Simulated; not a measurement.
Ionic part of the dielectric constant of CsI at 6 GPa, mode by mode

All numbers below come from DFT PBEsol, scalar-relativistic, plane waves, PAW. Plane waves to 420 eV; Γ-centred k mesh 6×6×6; fixed occupations. No spin polarisation. Phonons by linear response, acoustic sum rule imposed.

It takes space group Fm-3m (No. 225, cubic). The conventional cell has a = 6.955 Å, b = 6.955 Å, c = 6.955 Å, α = 90.00°, β = 90.00°, γ = 90.00°. Cs (site symmetry m-3m) is surrounded by 6 I at 3.48 Å. I (site symmetry m-3m) has 6 Cs at 3.48 Å as nearest neighbours.

Spin–orbit coupling is left out, which matters for heavy elements. Other phases may be more stable at this pressure.

The primitive cell has V = 84.12 Å³ and ε∞,yy = 3.522. Each polar mode adds Δε = (4.92064×10⁷/V)·S/ν² along y, with S its oscillator strength in e²/amu, ν in cm⁻¹ and V in Å³.

Q: From these modes, find each Δε and ε0,yy.
```
ν (cm⁻¹) S_yy (e²/amu)
   110.3        0.02204
```

A:
```
ν (cm⁻¹)    Δε
   110.3  1.06
```

The sum is 1.060, so ε0,yy = 4.58; the run's tensor has 4.58.

Q: Where do the longitudinal modes lie for a wave vector along y?

A: At 126 cm⁻¹. The Lyddane–Sachs–Teller product Π(ν_LO/ν_TO)² = 1.30 matches ε0/ε∞ = 1.30.

This rock-salt form isn't the usual stable structure of the compound at low pressure.

Timing: the PBEsol phonon run behind this took 53 s on one thread (processor not recorded). The program was a development build.
